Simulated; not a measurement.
A (101) slab of CsS (Immm (No. 71)), 9 planes, outer planes Cs (top) and Cs (bottom), with 12 atoms (Cs6S6) in a surface cell of A = 38.749 Å², as cut from the bulk:

```yaml
crystal:
  lattice:
    - [6.41221, 0.00000, 0.00000]
    - [2.14428, 6.04306, 0.00000]
    - [0.00000, 0.00000, 26.55782]
  atoms:
    - { symbol: Cs, position: [0.95437, 0.95437, 0.28240] }
    - { symbol: S, position: [0.39616, 0.10813, 0.32872] }
    - { symbol: S, position: [0.10813, 0.39616, 0.32872] }
    - { symbol: Cs, position: [0.54992, 0.54992, 0.37503] }
    - { symbol: Cs, position: [0.20652, 0.20652, 0.45368] }
    - { symbol: S, position: [0.64831, 0.36028, 0.50000] }
    - { symbol: S, position: [0.36028, 0.64831, 0.50000] }
    - { symbol: Cs, position: [0.80207, 0.80207, 0.54632] }
    - { symbol: Cs, position: [0.45867, 0.45867, 0.62497] }
    - { symbol: S, position: [0.90046, 0.61243, 0.67128] }
    - { symbol: S, position: [0.61243, 0.90046, 0.67128] }
    - { symbol: Cs, position: [0.05422, 0.05422, 0.71760] }
```

Level of theory: DFT PBE, scalar-relativistic, plane waves, PAW. Plane waves to 420 eV, a k mesh through Γ of 5×5×1 on the computed 12-atom cell and Gaussian smearing (0.05 eV); no spin polarisation. The cell repeats along c with a dipole correction in the vacuum.

Against the same 12 atoms in the bulk, the slab as cut lies 0.711 eV higher and the relaxed slab 0.684 eV higher.

Q: Work out the surface energy before and after relaxation.

A: The slab has two faces, so γ = (E_slab − N·E_bulk)/(2A), the mean of both. As cut: 0.711/(2 × 38.749) = 0.0092 eV/Å², and 1 eV/Å² = 16.02 J/m², so γ = 0.15 J/m². Relaxed: 0.684/(2 × 38.749) = 0.0088 eV/Å² = 0.14 J/m². Relaxation recovers 4 % of the cost of cutting.

Q: What is the ideal work of this cut, per area?

A: Griffith's ideal work is 2γ: 0.29 J/m² if the new faces stay rigid, 0.28 J/m² if they relax. Other cuts parallel to this plane can cost less. One thickness was run, 9 planes, so γ can still shift with it.

Wall-clock times, where recorded: PBE cell relaxation (4 atoms), 71 s; PBE single point (12 atoms), 80 s; PBE relaxation (12 atoms), 3.7 min. They ran on one thread (processor not recorded). Each time covers all that its run computed. The program was a development build.
